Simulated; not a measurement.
Wanted: the native input for a run.

```yaml
Task: band structure
Functional: PBEsol
Potentials_or_basis: all-electron LAPW, scalar-relativistic
Cutoff: 244 eV (chosen from the basis error)
Basis_error_allowed: 0.002 eV/atom
k_mesh: 8 × 8 × 5
Occupations: fermi-dirac, width 0.05 eV
Spin: no spin polarisation
```

The system is TiAu.

```xyz
4
Lattice="3.3223 0.0000 0.0000 0.0000 3.3223 0.0000 0.0000 0.0000 6.1029" Properties=species:S:1:pos:R:3 pbc="T T T"
Au    1.6611    0.0000    3.9038
Au    0.0000    1.6611    2.1992
Ti    1.6611    0.0000    0.8270
Ti    0.0000    1.6611    5.2760
```

Measurements of this composition are mostly on another form, of space group No. 51.

These files were run (other wordings do the same):

input.yaml

```yaml
crystal:
  lattice:
    - [3.32226218, 0.0, 0.0]
    - [0.0, 3.32226218, 0.0]
    - [0.0, 0.0, 6.10292196]
  atoms:
    - { symbol: Au, position: [0.5, 0.0, 0.63965515] }
    - { symbol: Au, position: [0.0, 0.5, 0.36034485] }
    - { symbol: Ti, position: [0.5, 0.0, 0.13550115] }
    - { symbol: Ti, position: [0.0, 0.5, 0.86449885] }
kpoints:
  mp_grid: { grid: [8, 8, 5] }
  band_path:
    path:
      - [0.0, 0.0, 0.0]
      - [0.0, 0.5, 0.0]
      - [0.5, 0.5, 0.0]
      - [0.0, 0.0, 0.0]
      - [0.0, 0.0, 0.5]
      - [0.0, 0.5, 0.5]
      - [0.5, 0.5, 0.5]
      - [0.0, 0.0, 0.5]
    npoints: 10
scf:
  occupations: { method: fermi_dirac, width: 0.05 }
hamiltonian:
  xc: pbesol
  pseudopotentials: { kind: all_electron, lapw: { basis_error: 0.002 } }
output:
  forces: true
  stress: true
  eigenvalues: true
```

Potentials or basis: all-electron LAPW, scalar-relativistic.

The run is started by

```console
$ dft run input.yaml --threads 2 --pin off --max-ram 8192MiB --backend cpu --events-out ev --progress --plain --runs-dir out
```

Results of the run:

| Quantity | Value |
| --- | --- |
| Pressure | -3.7 GPa |
| Largest force | 0.022 eV/Å |
| Band gap along the path | none (metal or under the smearing width) |

Caveat: spin-orbit coupling is left out, which moves the levels of the heavy elements.

It took 34 s on 2 threads of AMD EPYC 7R43 64-Core Processor (Zen 3) (shared host), peak memory 0.63 GiB.
